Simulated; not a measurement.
# SrO2: how the free axis answers a strain

SrO2, I4/mmm, a = 3.563 Å, c = 6.818 Å. The structure is a Materials Project entry; whether it is the stable form wasn't checked. The program: PBE, PAW, 420 eV, Γ-centred 6×6×4 mesh on 6 atoms, Gaussian smearing 0.02 eV; no spin polarisation. Series: uniaxial strain along c, with a, b and atoms relaxed; x is the strain in per cent. y is the change of a in per cent of 3.563 Å.

```
x (%) y (%)
 -6.0   1.33
 -4.0   0.83
 -2.0   0.39
  0.0   0.00
  2.0  -0.32
  4.0  -0.61
  6.0      ?
```

**Question.** Fit y = c1 x + c2 x² to the other rows, say what c1 measures, and predict the missing y.

**Answer.** Least squares on the rows shown. y = −0.1796 x + 0.007009 x². So −c1 = 0.180 is Poisson's ratio for this pair of axes. At x = 6.0 the fit asked for gives -0.83 %. The run gave -0.85 %, so the fit is 0.02 % too high, a small miss on the scale of the series.

Time and hardware: 14 of the runs behind this (inputs of 6 atoms) needed 3.6 to 43 s of wall time each (median 18 s), on one thread (processor not recorded). The program was a development build.
